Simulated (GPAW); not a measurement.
# InAs (F-43m) in GPAW: a series of runs, part 2 of 2

GPAW 26.7.0. Earlier steps stand in the parts before.

### Step 5. Band structure, LDA

File run.py:

```python
from ase.dft.bandgap import bandgap
from ase.io import read, write
from ase.units import GPa
from gpaw import GPAW, PW, setup_paths

setup_paths.insert(0, '.')

atoms = read('POSCAR')

calc = GPAW(mode=PW(600),
            xc='LDA',
            kpts={'size': (6, 6, 6), 'gamma': True},
            occupations={'name': 'fermi-dirac', 'width': 0.05},
            setups={'As': 'jth', 'In': 'jth'},
            nbands=-9,
            convergence={'density': 1e-05, 'energy': 1e-05},
            maxiter=150,
            txt='gpaw.txt')
atoms.calc = calc
energy = atoms.get_potential_energy()
forces = atoms.get_forces()
stress = atoms.get_stress()
calc.write('gs.gpw')
write('result.traj', atoms)
print(f'Energy: {energy:.6f} eV')
print('Forces (eV/A):')
print(forces.round(4))
print('Stress (GPa):', (stress / GPa).round(3))
print('Fermi level:', round(calc.get_fermi_level(), 4), 'eV')
print(f'Gap: {bandgap(calc)[0]:.4f} eV, direct: {bandgap(calc, direct=True)[0]:.4f} eV')

path = atoms.cell.bandpath('GXWKGLUWLK,UX', npoints=80, eps=1e-4)
bs_calc = calc.fixed_density(kpts=path, symmetry='off', nbands=-20,
                             convergence={'bands': 'CBM+6.0', 'eigenstates': 1e-6}, txt='bands.txt')
bs = bs_calc.band_structure()
bs.write('bs.json')
print(f'Gap on the path: {bandgap(bs_calc)[0]:.4f} eV')
```

File POSCAR:

```
InAs
1.0
    0.0000000000      3.0180000000      3.0180000000
    3.0180000000      0.0000000000      3.0180000000
    3.0180000000      3.0180000000      0.0000000000
In As
1 1
Direct
    0.0000000000      0.0000000000      0.0000000000
    0.7500000000      0.7500000000      0.7500000000
```

Potentials or basis: JTH PAW 2.0, LDA, pw.

The run is started by

```bash
OMP_NUM_THREADS=1 python run.py
```

gpaw.txt:

```text
__  _  _
 | _ |_)|_||  |
 |__||  | ||/\| - 26.7.0

Input parameters:
  mode=PW(ecut=600.0),
  convergence={'density': 1e-05, 'energy': 1e-05},
  kpts=MonkhorstPack(size=(6, 6, 6), gamma=True),
  maxiter=150,
  nbands=-9,
  occupations=Occupations(name='fermi-dirac', width=0.05),
  setups={'As': 'jth', 'In': 'jth'},
  xc=XC(name='LDA')

Diagonalizing LCAO Hamiltonian
Converting LCAO to pw mode

                     As

       In

Atoms  # Å, Bohr magnetons
|   | symbol |        x |        y |        z |    initial magnetic moments |
|---|--------|----------|----------|----------|-----------------------------|
| 0 |     In | 0.000000 | 0.000000 | 0.000000 | ( 0.0000,  0.0000,  0.0000) |
| 1 |     As | 4.527000 | 4.527000 | 4.527000 | ( 0.0000,  0.0000,  0.0000) |

Unit cell  # Å
| periodic |        x |        y |        z |  lengths |    angles |
|----------|----------|----------|----------|----------|-----------|
|      yes | 0.000000 | 3.018000 | 3.018000 | 4.268097 | 60.000000 |
|      yes | 3.018000 | 0.000000 | 3.018000 | 4.268097 | 60.000000 |
|      yes | 3.018000 | 3.018000 | 0.000000 | 4.268097 | 60.000000 |

Number of symmetries: 24
Symmetry operations  # r_c * U_cc + t_c -> r_c
|    | kind |            matrix            |
|----|------|------------------------------|
|  0 |  E   |  1, 0, 0,  0, 1, 0,  0, 0, 1 |
|  1 |  σ   |  1, 0, 0,  0, 0, 1,  0, 1, 0 |
|  2 |  σ   |  1, 0,-1,  0, 1,-1,  0, 0,-1 |
|  3 |  C3  |  1, 0,-1,  0, 0,-1,  0, 1,-1 |
|  4 |  C3  |  1,-1, 0,  0,-1, 1,  0,-1, 0 |
|  5 |  σ   |  1,-1, 0,  0,-1, 0,  0,-1, 1 |
|  6 |  σ   |  0, 1, 0,  1, 0, 0,  0, 0, 1 |
|  7 |  C3  |  0, 1, 0,  0, 0, 1,  1, 0, 0 |
|  8 |  C2  |  0, 1,-1,  1, 0,-1,  0, 0,-1 |
|  9 |  S4  |  0, 1,-1,  0, 0,-1,  1, 0,-1 |
| 10 |  C3  |  0, 0, 1,  1, 0, 0,  0, 1, 0 |
| 11 |  σ   |  0, 0, 1,  0, 1, 0,  1, 0, 0 |
| 12 |  S4  |  0, 0,-1,  1, 0,-1,  0, 1,-1 |
| 13 |  C3  |  0, 0,-1,  0, 1,-1,  1, 0,-1 |
| 14 |  S4  |  0,-1, 1,  1,-1, 0,  0,-1, 0 |
| 15 |  C2  |  0,-1, 1,  0,-1, 0,  1,-1, 0 |
| 16 |  C3  |  0,-1, 0,  1,-1, 0,  0,-1, 1 |
| 17 |  S4  |  0,-1, 0,  0,-1, 1,  1,-1, 0 |
| 18 |  S4  | -1, 1, 0, -1, 0, 1, -1, 0, 0 |
| 19 |  C3  | -1, 1, 0, -1, 0, 0, -1, 0, 1 |
| 20 |  C3  | -1, 0, 1, -1, 1, 0, -1, 0, 0 |
| 21 |  S4  | -1, 0, 1, -1, 0, 0, -1, 1, 0 |
| 22 |  σ   | -1, 0, 0, -1, 1, 0, -1, 0, 1 |
| 23 |  C2  | -1, 0, 0, -1, 0, 1, -1, 1, 0 |

BZ-sampling:
  Number of BZ points: 216
  Number of IBZ points: 16

  Monkhorst-Pack size: [6, 6, 6]
[... 65 lines left out ...]
    Using partial waves for In as LCAO basis

  As:
    name:    Arsenic
    Z:       33.0
    valence: 15
    core:    18
    charge:  0.0  # [|e|]
    compensation charges:
      type: bessel
      rc: 0.90  # [Å]
      lmax: 2
    cutoffs:
      filter: 1.11  # [Å]
      core: 1.88  # [Å]
    projectors
    | kind |    occ | energy [eV] | rcut [Å] |
    |------|--------|-------------|----------|
    |   4s |  2.000 |     -14.700 |    1.113 |
    |    s |        |      27.211 |    1.113 |
    |   4p |  3.000 |      -5.342 |    1.113 |
    |    p |        |      27.211 |    1.113 |
    |   3d | 10.000 |     -40.897 |    1.113 |
    |    d |        |       0.000 |    1.113 |

    Using partial waves for As as LCAO basis

Reference energy: -221342.873532  # eV

eigensolver:
  PPCG
  Converge bands: occupied
  niter=2

density mixing:
  MSR1-Mixer
  Pratt-step length: 0.05
  Maximum mixing coefficient: 0.75
  Old densities: 10
  SVD Regularization: 0.005
  Good broyden scale: 1.0
  Trust region scale: 1.0
  Backstep threshold: 4.0
  History deletion threshold: 6.0
  Fourier metric: weight=20.0, sigma=0.015

occupation numbers:
  Fermi-Dirac:
    width: 0.0500  # eV

poisson solver:
  ecut: 4800.0  # eV

xc functional:
  name: None

convergence criteria:
- Maximum integral of absolute [dens]ity change: 1e-05 electrons / valence electron
- Maximum [total energy] change in last 3 cyles: 1e-05 eV / valence electron
- Maximum integral of absolute [eigenst]ate change: 4e-08 eV^2 / valence electron
maximum number of iterations: 150

SCF iterations
|iter     | |      energy | eigst |  dens |
|---------|-|-------------|-------|-------|
|iter:   1| |   -8.423112 | -0.43 |       |
|iter:   2| |   -8.343011 | -2.47 | -1.34 |
|iter:   3| |   -8.031856 | -2.02 | -1.38 |
|iter:   4| |   -8.024746 | -3.51 | -1.90 |
|iter:   5| |   -8.023798 | -4.37 | -2.30 |
|iter:   6| |   -8.023781 | -5.76 | -3.27 |
|iter:   7| |   -8.023781c| -6.66 | -3.79 |
|iter:   8| |   -8.023781c| -8.12c| -4.54 |
|iter:   9| |   -8.023781c| -8.66c| -5.41c|

Converged in 9 steps
Energy contributions relative to reference atoms: (reference = -221342.873532)

Energy contributions:
  Kinetic:           6.847021
  Coulomb:          -5.090922
  Zero:              0.413474
  External:          0.000000
  Xc:              -10.192888
  Entropy:          -0.000929
  Spinorbit:         0.000000
  ----------------------------
  Free energy:      -8.024245
  Extrapolated:     -8.023781

dipole moment: (-37.495457, -37.495457, -37.495457)  # |e|*Ang

Fermi level: 5.403
Eigenvalues  # (at kpt = [0.000, 0.000, 0.000])
| band index |      eig [eV] | occ [0-2] |
|------------|---------------|-----------|
|          0 |       -29.756 |     2.000 |
|        ... |               |           |
|          7 |        -8.908 |     2.000 |
|          8 |        -8.777 |     2.000 |
|          9 |        -8.777 |     2.000 |
|         10 |        -6.618 |     2.000 |
|         11 |         4.934 |     2.000 |
|         12 |         5.367 |     1.342 |
[... 8 lines left out ...]
|         21 |        15.708 |     0.000 |
|         22 |        15.708 |     0.000 |

No gap
No difference between direct/indirect transitions

Forces  # eV/Ang
|        x |       y |        z |
|----------|---------|----------|
| -0.00000 | 0.00000 | -0.00000 |  # In   0
| -0.00000 | 0.00000 | -0.00000 |  # As   1

Stress tensor  # eV/Ang^3
|        x |        y |        z |
|----------|----------|----------|
| 0.001806 | 0.000000 | 0.000000 |
| 0.000000 | 0.001806 | 0.000000 |
| 0.000000 | 0.000000 | 0.001806 |

# Writing to gs.gpw (mode='')
```

stdout:

```text
Energy: -8.023781 eV
Forces (eV/A):
[[-0.  0. -0.]
 [-0.  0. -0.]]
Stress (GPa): [0.289 0.289 0.289 0.    0.    0.   ]
Fermi level: 5.4031 eV
Gap: 0.0000 eV, direct: 0.0000 eV
Gap on the path: 0.0000 eV
```

Results:

```yaml
Free_energy: -8.0242 eV
Pressure: -0.3 GPa
Band_gap_along_the_path: none (metal or under the smearing width)
```

Levels at the corners of the path, in eV from the Fermi level:
| point | band 10 | band 11 | band 12 | band 13 | band 14 | band 15 | band 16 | band 17 | band 18 |
| --- | --- | --- | --- | --- | --- | --- | --- | --- | --- |
| Γ | -14.18 | -12.02 | -0.47 | -0.04 | -0.04 | -0.04 | 3.78 | 3.78 | 3.78 |
| X | -14.16 | -9.97 | -6.00 | -2.41 | -2.41 | 1.37 | 1.91 | 8.98 | 9.12 |
| W | -14.17 | -9.91 | -5.86 | -3.05 | -2.98 | 4.09 | 4.18 | 4.83 | 5.94 |
| K | -14.17 | -9.98 | -5.86 | -3.38 | -2.03 | 1.95 | 4.14 | 7.14 | 7.31 |
| Γ | -14.18 | -12.02 | -0.47 | -0.04 | -0.04 | -0.04 | 3.78 | 3.78 | 3.78 |
| L | -14.17 | -10.52 | -5.92 | -1.05 | -1.05 | 0.75 | 4.58 | 4.58 | 6.65 |
| U | -14.17 | -9.98 | -5.86 | -3.38 | -2.03 | 1.95 | 4.14 | 7.14 | 7.31 |
| W | -14.17 | -9.91 | -5.86 | -3.05 | -2.98 | 4.09 | 4.18 | 4.83 | 5.94 |
| L | -14.17 | -10.52 | -5.92 | -1.05 | -1.05 | 0.75 | 4.58 | 4.58 | 6.65 |
| K | -14.17 | -9.98 | -5.86 | -3.38 | -2.03 | 1.95 | 4.14 | 7.14 | 7.31 |
| U | -14.17 | -9.98 | -5.86 | -3.38 | -2.03 | 1.95 | 4.14 | 7.14 | 7.31 |
| X | -14.16 | -9.97 | -6.00 | -2.41 | -2.41 | 1.37 | 1.91 | 8.98 | 9.12 |

Caveat: the program truncates these outside data sets; spin-orbit coupling is left out, which moves the levels of the heavy elements; this crystal is a semiconductor, whose small gap the functional closes, so the metal is an error of the method.

### Step 6. The runs side by side

| task | level | potentials or basis | spin | k mesh | band path | band points | spin axis theta (degrees) | spin axis phi (degrees) | soc after scf | pressure (GPa) |
| --- | --- | --- | --- | --- | --- | --- | --- | --- | --- | --- |
| band structure | PBEsol | PAW data sets generated in the run's folder for this functional, pw | off | 8 × 8 × 8 | GXWKGLUWLK,UX | 100 | - | - | - | 1.3 |
| band structure | PBEsol | PAW data sets generated in the run's folder for this functional, pw | SOC, no magnetisation | 8 × 8 × 8 | GXWKGLUWLK,UX | 100 | 0 | 0 | second variation | 1.3 |
| equation of state | r4SCAN | GPAW PAW data sets (gpaw-data 1.2.1), pw | off | 6 × 6 × 6 | - | - | - | - | - | - |
| band structure | LDA | JTH PAW 2.0, LDA, pw | off | 6 × 6 × 6 | GXWKGLUWLK,UX | 80 | - | - | - | -0.3 |

Alike in all rows: cell as given; cutoff (eV) 600; smearing fermi-dirac 0.05 eV.

Caveats: spin-orbit coupling is left out, which moves the levels of the heavy elements (some runs); spin-orbit coupling was added after a scalar SCF, so levels and gaps hold it while energy, forces, pressure and moments don't (some runs); this program's spin-orbit splittings come out too wide for heavy elements (some runs); the PAW data sets were made with another functional, which shifts forces and pressure a little (some runs); the program truncates these outside data sets (some runs); this crystal is a semiconductor, whose small gap the functional closes, so the metal is an error of the method (some runs).

Total energies depend on the potentials used, so only differences within one code and one set of settings carry meaning.

### Step 7. Against experiment

Step 2. Measured gap of InAs: 0.418 eV (direct; 4.2 K; a printed reference work, data compilation). This calculation gives 0.00 eV (-0.42 eV). Spin-orbit coupling on As, In is left out. The value is that of PBEsol, without temperature or zero-point motion. Semilocal functionals fall short of measured gaps as a rule.

Step 3. Against the measured gap of InAs, 0.418 eV (direct; 4.2 K; a printed reference work, data compilation), the calculated 0.00 eV is off by -0.42 eV. The value is that of PBEsol, without temperature or zero-point motion. Semilocal functionals fall short of measured gaps as a rule.

Step 5. Measured gap of InAs: 0.418 eV (direct; 4.2 K; a printed reference work, data compilation). This calculation gives 0.00 eV (-0.42 eV). Spin-orbit coupling on As, In is left out. The value is that of LDA, without temperature or zero-point motion. Semilocal functionals fall short of measured gaps as a rule.
